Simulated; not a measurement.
# Calculated quadrupolar parameters for H₁₂OsN₅Cl₃O

The cell is a COD entry, ions relaxed with PBE at fixed cell.

Space group I4mm (No. 107); a = 7.3720, c = 8.4750 Å.

```csv
site,Wyckoff,site symmetry,x,y,z
H1,16e,1,0.3216,0.1611,0.0728
H9,8c,..m,0.2675,0.2675,0.4023
Os,2a,4mm,0.0000,0.0000,0.0300
N14,8c,..m,0.2037,0.2037,0.0177
N18,2a,4mm,0.0000,0.0000,0.2357
Cl19,4b,2mm.,0.5000,0.0000,0.2440
Cl21,2a,4mm,0.0000,0.0000,0.7547
O,2a,4mm,0.0000,0.0000,0.3741
```

One atom of each set is listed; the run and its k-mesh use a cell of 22 atoms with edges of 6.72, 6.72, 6.72 Å.

Method: Kohn–Sham DFT, PBE, plane waves and PAW, scalar-relativistic, 420 eV cutoff, Γ-centred 4×4×4 k-points, Fermi–Dirac smearing 0.02 eV.

V_zz is the principal component of the electric field gradient with the largest magnitude, η = (V_xx − V_yy)/V_zz and C_Q = eQV_zz/h.

H-2: I = 1, Q = 2.858 mb; Os-189: I = 3/2, Q = 856.0 mb; ¹⁴N: I = 1, Q = 20.44 mb; ³⁵Cl: I = 3/2, Q = -81.12 mb; ¹⁷O: I = 5/2, Q = -25.58 mb. Quadrupole moments are those of Pyykkö's year-2017 table.

Task: What field gradients does the calculation give at each kind of site?

Result: 

```csv
site,atoms,first shell,V_zz (10²¹ V/m²),η,C_Q (MHz)
H1,8,1 N at 1.03 Å; also 1 Cl at 2.29 Å,2.93,0.04,0.202
H9,4,1 N at 1.02 Å,3.41,0.02,0.236
Os,1,5 N at 1.74–2.13 Å; also 1 Cl at 2.33 Å,20.4,0.00,422
N14,4,"3 H at 1.02–1.03 Å, 1 Os at 2.13 Å",-2.09,0.39,-1.03
N18,1,"1 O at 1.17 Å, 1 Os at 1.74 Å, angle 180°",-1.00,0.00,-0.495
Cl19,2,4 H at 2.29 Å; also 10 N at 3.27–3.69 Å,-0.97,0.60,1.90
Cl21,1,1 Os at 2.33 Å,15.06,0.00,-29.5
O,1,1 N at 1.17 Å; also 1 Os at 2.92 Å,11.34,0.00,-7.02
```

An axis of threefold or higher order runs through Os, N18, Cl21 and O, so V_zz lies along it and η is zero. At H1 and H9 V_zz points along its bond to N (within 1°) in each case.

Spin–orbit coupling is left out, which by the program's warning shifts gradients at and beside heavy atoms such as Os by some per cent, and by up to a factor of two. The lattice is static: at room temperature NH₃ may turn and average the couplings of its hydrogen. The database positions were far from equilibrium, so the relaxed structure may not be the compound's real one.

A run of the calculation behind this (22 atoms in its input) took 2.7 min (wall time) on one thread of Intel Xeon Platinum 8488C (Sapphire Rapids). The command was `dft run input.yaml --threads 1 --pin off --max-ram 2560MiB --backend cpu --events-out ev --progress --plain --runs-dir out`. The host was shared, so the time is rough. The program was a development build.
